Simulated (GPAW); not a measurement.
# TaF3 (Pm-3m) in GPAW: equation of state

How stiff is TaF3 in PBEsol, and what volume does it want? The cell is scaled to several volumes.

All numbers are computed with GPAW 26.7.0; they aren't measurements. Logs are shortened: lines on timing, memory, paths and dates and some standing lists are left out, and cuts for length are marked. The log counts tension as positive stress, the text compression.

## 1. The crystal as given

Symmetry: Pm-3m, No. 221, cubic system. Conventional cell: a = 3.901 Å, b = 3.901 Å, c = 3.901 Å, α = 90.00°, β = 90.00°, γ = 90.00°. Ta (site symmetry m-3m) has 6 F at 1.95 Å as nearest neighbours. Around F (site symmetry 4/mmm) lie 2 Ta at 1.95 Å.

## 2. Equation of state, PBEsol

run.py reads:

```python
from ase import Atoms
from ase.eos import EquationOfState
from ase.io import Trajectory
from ase.units import GPa
from gpaw import GPAW, PW, setup_paths

setup_paths.insert(0, '.')

atoms = Atoms(['Ta', 'F', 'F', 'F'],
              cell=[[3.9012, 0.0, 0.0],
                    [0.0, 3.9012, 0.0],
                    [0.0, 0.0, 3.9012]],
              scaled_positions=[[0.0, 0.0, 0.0],
                                [0.0, 0.0, 0.5],
                                [0.0, 0.5, 0.0],
                                [0.5, 0.0, 0.0]],
              pbc=True)

traj = Trajectory('eos.traj', 'w')
volumes, energies = [], []
for x in [0.94, 0.96, 0.98, 1.0, 1.02, 1.04, 1.06]:
    a = atoms.copy()
    a.set_cell(atoms.cell * x**(1 / 3), scale_atoms=True)
    calc = GPAW(mode=PW(800),
                xc='PBEsol',
                kpts={'size': (7, 7, 7), 'gamma': True},
                occupations={'name': 'fermi-dirac', 'width': 0.05},
                nbands=31,
                convergence={'density': 1e-05, 'energy': 1e-05},
                maxiter=150,
                txt=f'eos-{x:.2f}.txt')
    a.calc = calc
    energies.append(a.get_potential_energy(force_consistent=True))
    volumes.append(a.get_volume())
    p = -a.get_stress()[:3].mean() / GPa
    calc.write(f'eos-{x:.2f}.gpw')
    traj.write(a)
    print(f'{x:.2f} {volumes[-1]:10.4f} A^3 {energies[-1]:14.6f} eV {p:9.3f} GPa', flush=True)

v0, e0, B = EquationOfState(volumes, energies, eos='birchmurnaghan').fit()
print(f'V0 = {v0:.4f} A^3, E0 = {e0:.6f} eV, B0 = {B / GPa:.2f} GPa')
```

Potentials or basis: PAW data sets generated in the run's folder for this functional, pw.

On the command line:

```console
gpaw-setup -f PBEsol F Ta
OMP_NUM_THREADS=1 python run.py
```

The program printed:

```text
__  _  _
 | _ |_)|_||  |
 |__||  | ||/\| - 26.7.0

Input parameters:
  mode=PW(ecut=800.0),
  convergence={'density': 1e-05, 'energy': 1e-05},
  kpts=MonkhorstPack(size=(7, 7, 7), gamma=True),
  maxiter=150,
  nbands=31,
  occupations=Occupations(name='fermi-dirac', width=0.05),
  xc=XC(name='PBEsol')

Diagonalizing LCAO Hamiltonian
Converting LCAO to pw mode
   .--------.
  /|        |
 * |        |
 | |        |
 | |        |
 F .--------.
 |F        /
 Ta--F----*

Atoms  # Å, Bohr magnetons
|   | symbol |        x |        y |        z |    initial magnetic moments |
|---|--------|----------|----------|----------|-----------------------------|
| 0 |     Ta | 0.000000 | 0.000000 | 0.000000 | ( 0.0000,  0.0000,  0.0000) |
| 1 |      F | 0.000000 | 0.000000 | 1.910781 | ( 0.0000,  0.0000,  0.0000) |
| 2 |      F | 0.000000 | 1.910781 | 0.000000 | ( 0.0000,  0.0000,  0.0000) |
| 3 |      F | 1.910781 | 0.000000 | 0.000000 | ( 0.0000,  0.0000,  0.0000) |

Unit cell  # Å
| periodic |        x |        y |        z |  lengths |    angles |
|----------|----------|----------|----------|----------|-----------|
|      yes | 3.821561 | 0.000000 | 0.000000 | 3.821561 | 90.000000 |
|      yes | 0.000000 | 3.821561 | 0.000000 | 3.821561 | 90.000000 |
|      yes | 0.000000 | 0.000000 | 3.821561 | 3.821561 | 90.000000 |

Number of symmetries: 48
Symmetry operations  # r_c * U_cc + t_c -> r_c
|    | kind |            matrix            |
|----|------|------------------------------|
|  0 |  E   |  1, 0, 0,  0, 1, 0,  0, 0, 1 |
|  1 |  σ   |  1, 0, 0,  0, 1, 0,  0, 0,-1 |
|  2 |  σ   |  1, 0, 0,  0, 0, 1,  0, 1, 0 |
|  3 |  C4  |  1, 0, 0,  0, 0, 1,  0,-1, 0 |
|  4 |  C4  |  1, 0, 0,  0, 0,-1,  0, 1, 0 |
|  5 |  σ   |  1, 0, 0,  0, 0,-1,  0,-1, 0 |
|  6 |  σ   |  1, 0, 0,  0,-1, 0,  0, 0, 1 |
|  7 |  C2  |  1, 0, 0,  0,-1, 0,  0, 0,-1 |
|  8 |  σ   |  0, 1, 0,  1, 0, 0,  0, 0, 1 |
|  9 |  C2  |  0, 1, 0,  1, 0, 0,  0, 0,-1 |
| 10 |  C3  |  0, 1, 0,  0, 0, 1,  1, 0, 0 |
| 11 |  S6  |  0, 1, 0,  0, 0, 1, -1, 0, 0 |
| 12 |  S6  |  0, 1, 0,  0, 0,-1,  1, 0, 0 |
| 13 |  C3  |  0, 1, 0,  0, 0,-1, -1, 0, 0 |
| 14 |  C4  |  0, 1, 0, -1, 0, 0,  0, 0, 1 |
| 15 |  S4  |  0, 1, 0, -1, 0, 0,  0, 0,-1 |
| 16 |  C3  |  0, 0, 1,  1, 0, 0,  0, 1, 0 |
| 17 |  S6  |  0, 0, 1,  1, 0, 0,  0,-1, 0 |
| 18 |  σ   |  0, 0, 1,  0, 1, 0,  1, 0, 0 |
| 19 |  C4  |  0, 0, 1,  0, 1, 0, -1, 0, 0 |
| 20 |  C2  |  0, 0, 1,  0,-1, 0,  1, 0, 0 |
| 21 |  S4  |  0, 0, 1,  0,-1, 0, -1, 0, 0 |
| 22 |  S6  |  0, 0, 1, -1, 0, 0,  0, 1, 0 |
| 23 |  C3  |  0, 0, 1, -1, 0, 0,  0,-1, 0 |
| 24 |  S6  |  0, 0,-1,  1, 0, 0,  0, 1, 0 |
| 25 |  C3  |  0, 0,-1,  1, 0, 0,  0,-1, 0 |
| 26 |  C4  |  0, 0,-1,  0, 1, 0,  1, 0, 0 |
| 27 |  σ   |  0, 0,-1,  0, 1, 0, -1, 0, 0 |
| 28 |  S4  |  0, 0,-1,  0,-1, 0,  1, 0, 0 |
| 29 |  C2  |  0, 0,-1,  0,-1, 0, -1, 0, 0 |
| 30 |  C3  |  0, 0,-1, -1, 0, 0,  0, 1, 0 |
| 31 |  S6  |  0, 0,-1, -1, 0, 0,  0,-1, 0 |
| 32 |  C4  |  0,-1, 0,  1, 0, 0,  0, 0, 1 |
| 33 |  S4  |  0,-1, 0,  1, 0, 0,  0, 0,-1 |
| 34 |  S6  |  0,-1, 0,  0, 0, 1,  1, 0, 0 |
| 35 |  C3  |  0,-1, 0,  0, 0, 1, -1, 0, 0 |
| 36 |  C3  |  0,-1, 0,  0, 0,-1,  1, 0, 0 |
| 37 |  S6  |  0,-1, 0,  0, 0,-1, -1, 0, 0 |
| 38 |  σ   |  0,-1, 0, -1, 0, 0,  0, 0, 1 |
| 39 |  C2  |  0,-1, 0, -1, 0, 0,  0, 0,-1 |
| 40 |  σ   | -1, 0, 0,  0, 1, 0,  0, 0, 1 |
| 41 |  C2  | -1, 0, 0,  0, 1, 0,  0, 0,-1 |
| 42 |  C2  | -1, 0, 0,  0, 0, 1,  0, 1, 0 |
| 43 |  S4  | -1, 0, 0,  0, 0, 1,  0,-1, 0 |
| 44 |  S4  | -1, 0, 0,  0, 0,-1,  0, 1, 0 |
| 45 |  C2  | -1, 0, 0,  0, 0,-1,  0,-1, 0 |
| 46 |  C2  | -1, 0, 0,  0,-1, 0,  0, 0, 1 |
| 47 |  i   | -1, 0, 0,  0,-1, 0,  0, 0,-1 |

BZ-sampling:
  Number of BZ points: 343
  Number of IBZ points: 20

  Monkhorst-Pack size: [7, 7, 7]
  Monkhorst-Pack shift: [0, 0, 0]

K-points  # in reciprocal-cell coordinates
|     |                                coordinates |     weight |
|-----|--------------------------------------------|------------|
|   0 | (  0.00000000,   0.00000000,   0.00000000) | 0.00291545 |
|   1 | (  0.14285714,   0.00000000,   0.00000000) | 0.01749271 |
|   2 | (  0.14285714,   0.14285714,   0.00000000) | 0.03498542 |
|   3 | (  0.14285714,   0.14285714,   0.14285714) | 0.02332362 |
|   4 | (  0.28571429,   0.00000000,   0.00000000) | 0.01749271 |
|   5 | (  0.28571429,   0.14285714,   0.00000000) | 0.06997085 |
|   6 | (  0.28571429,   0.14285714,   0.14285714) | 0.06997085 |
|   7 | (  0.28571429,   0.28571429,   0.00000000) | 0.03498542 |
|   8 | (  0.28571429,   0.28571429,   0.14285714) | 0.06997085 |
|   9 | (  0.28571429,   0.28571429,   0.28571429) | 0.02332362 |
| ... |                                            |            |
|  19 | (  0.42857143,   0.42857143,   0.42857143) | 0.02332362 |

Plane wave coefficients: 2897
Cutoff: 800.0 eV

Spin-components: 1 (collinear spins)
Bands:           31
Projectors:      21
Spin-degeneracy: 2
Datatype:        complex128

Parallelization:
  kpt:    1
  domain: 1
  band:   1

Density:
  Valence electrons: 34.0
  Components: 1
  Grid points: [25 25 25]
  Charge: 0.0  # |e|

Potential:
  Grid points: [25 25 25]

species:
  Ta:
    name:    Tantalum
    Z:       73.0
    valence: 13
    core:    60
    charge:  0.0  # [|e|]
    compensation charges:
      type: gauss
      rc: 0.42  # [Å]
      lmax: 2
    cutoffs:
      filter: 2.36  # [Å]
      core: 3.45  # [Å]
    projectors
    | kind |    occ | energy [eV] | rcut [Å] |
    |------|--------|-------------|----------|
    |   5s |  2.000 |     -72.818 |    1.365 |
    |   6s |  2.000 |      -5.457 |    1.365 |
    |   5p |  6.000 |     -39.444 |    1.349 |
    |   6p |  0.000 |      -1.369 |    1.349 |
    |   5d |  3.000 |      -3.632 |    1.307 |
    |    d |        |      23.579 |    1.307 |

    Using partial waves for Ta as LCAO basis

  F:
    name:    Fluorine
    Z:       9.0
    valence: 7
    core:    2
    charge:  0.0  # [|e|]
    compensation charges:
      type: gauss
      rc: 0.20  # [Å]
      lmax: 2
    cutoffs:
      filter: 1.14  # [Å]
      core: 0.74  # [Å]
    projectors
    | kind |    occ | energy [eV] | rcut [Å] |
    |------|--------|-------------|----------|
    |   2s |  2.000 |     -29.719 |    0.635 |
    |   2p |  5.000 |     -11.050 |    0.635 |
    |    s |        |      -2.507 |    0.635 |
    |    p |        |      16.162 |    0.635 |
    |    d |        |       0.000 |    0.635 |

    Using partial waves for F as LCAO basis

Reference energy: -432164.179744  # eV

eigensolver:
  PPCG
  Converge bands: occupied
  niter=2

density mixing:
  MSR1-Mixer
  Pratt-step length: 0.05
  Maximum mixing coefficient: 0.75
  Old densities: 10
  SVD Regularization: 0.005
  Good broyden scale: 1.0
  Trust region scale: 1.0
  Backstep threshold: 4.0
  History deletion threshold: 6.0
  Fourier metric: weight=20.0, sigma=0.015

occupation numbers:
  Fermi-Dirac:
    width: 0.0500  # eV

poisson solver:
  ecut: 6400.0  # eV

xc functional:
  name: PBEsol with 2 nearest neighbor stencil

convergence criteria:
- Maximum integral of absolute [dens]ity change: 1e-05 electrons / valence electron
- Maximum [total energy] change in last 3 cyles: 1e-05 eV / valence electron
- Maximum integral of absolute [eigenst]ate change: 4e-08 eV^2 / valence electron
maximum number of iterations: 150

SCF iterations
|iter     | |      energy | eigst |  dens |
|---------|-|-------------|-------|-------|
|iter:   1| |  -25.877240 | +0.06 |       |
|iter:   2| |  -25.596400 | -2.09 | -1.16 |
|iter:   3| |  -24.757094 | -0.82 | -1.21 |
|iter:   4| |  -24.761464 | -3.20 | -1.77 |
|iter:   5| |  -24.763977 | -3.81 | -2.12 |
|iter:   6| |  -24.764530 | -4.80 | -2.57 |
|iter:   7| |  -24.764541 | -6.29 | -3.47 |
|iter:   8| |  -24.764540c| -7.14 | -3.91 |
|iter:   9| |  -24.764539c| -7.80c| -4.83 |
|iter:  10| |  -24.764539c| -7.97c| -5.23c|

Converged in 10 steps
Energy contributions relative to reference atoms: (reference = -432164.179744)

Energy contributions:
  Kinetic:          80.055709
  Coulomb:         -73.194098
  Zero:              0.017033
  External:          0.000000
  Xc:              -31.627287
  Entropy:          -0.031791
  Spinorbit:         0.000000
  ----------------------------
  Free energy:     -24.780434
  Extrapolated:    -24.764539

dipole moment: (-36.347599, -36.347599, -36.347599)  # |e|*Ang

Fermi level: 8.031
Eigenvalues  # (at kpt = [0.000, 0.000, 0.000])
| band index |      eig [eV] | occ [0-2] |
|------------|---------------|-----------|
|          0 |       -61.880 |     2.000 |
|        ... |               |           |
|         12 |        -1.560 |     2.000 |
|         13 |        -1.427 |     2.000 |
|         14 |        -1.427 |     2.000 |
|         15 |        -1.427 |     2.000 |
|         16 |         6.633 |     2.000 |
|         17 |         6.633 |     2.000 |
[... 8 lines left out ...]
|         26 |        17.666 |     0.000 |
|         27 |        17.666 |     0.000 |
|        ... |               |           |
|         30 |        25.175 |     0.000 |

No gap
No difference between direct/indirect transitions

Stress tensor  # eV/Ang^3
|         x |         y |         z |
|-----------|-----------|-----------|
| -0.207565 |  0.000000 |  0.000000 |
|  0.000000 | -0.207565 |  0.000000 |
|  0.000000 |  0.000000 | -0.207565 |

# Writing to eos-0.94.gpw (mode='')
```

It took 3.5 min on 1 thread of Arm Neoverse V2, shared host; peak memory 0.32 GiB.

Results:

* Equilibrium volume: 16.90 Å³/atom (rough: see the caveat)
* Bulk modulus: 126 GPa (rough)

Energy against volume, from the lowest point:
```tsv
volume (Å³/atom)	energy (meV/atom)
13.953	239.06
14.250	179.27
14.547	128.21
14.843	85.54
15.140	50.38
15.437	22.13
15.734	0.00
```

Caveat: the minimum lies near or beyond the end of the volumes run. The run has no spin-orbit coupling, so splittings on Ta are missing.
